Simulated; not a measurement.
# Ga$_{2}$Pt: strain energy, fitted

Ga$_{2}$Pt, Fm-3m, a = 6.008 Å. The structure is a COD entry; whether it is the stable form wasn't checked. The program: PBE, PAW, 420 eV, Γ-centred 8×8×6 mesh on 6 atoms, Gaussian smearing 0.10 eV; no spin polarisation. Series: biaxial strain in the a-b plane, c and atoms relaxed; x is the strain in per cent. The axes a, b, c are those of the computed cell (4.248, 4.248, 6.008 Å), along [1 1 0], [-1 1 0], [0 0 1] of the cell named above. y is the free energy over the unstrained cell, V0 = 18.074 Å³/atom.

| x (%) | y (meV/atom) |
| --- | --- |
| -3.0 | 8.82 |
| -2.0 | 4.17 |
| -1.0 | ? |
| 0.0 | 0.00 |
| 1.0 | 0.23 |
| 2.0 | 2.42 |
| 3.0 | 7.25 |

Fit y = c2 x² + c3 x³ to the other rows, turn c2 into a modulus, and predict the missing energy.

Least squares on the rows shown. y = 0.8782 x² − 0.03594 x³. In eV per unit strain² c2 is 8.782; M is the biaxial modulus (E = M V0 ε²): 8.782 × 160.2 / (18.074) = 78 GPa. The unstrained cell keeps some stress along the strain, worth a slope of -0.40 meV/atom per %, which the form leaves out. With a term in x⁴ added, the coefficient of x² becomes 0.7242, 18 % less, which shows how far this figure hangs on the form. At x = -1.0 the fit asked for gives 0.91 meV/atom. The run gave 1.25 meV/atom, so the fit is 0.34 meV/atom too low, within the rms miss on the fitted rows (0.50 meV/atom): the form describes this series only roughly.

Spin–orbit coupling is left out, which can shift energies with elements as heavy as these.

Wall-clock times with 6 atoms in the input, where recorded: PBE single point, 23 s; PBE cell relaxation (6 runs), 30 to 38 s each. They ran on one thread (processor not recorded). The times give a sense of scale, and aren't a controlled comparison. The program was a development build.
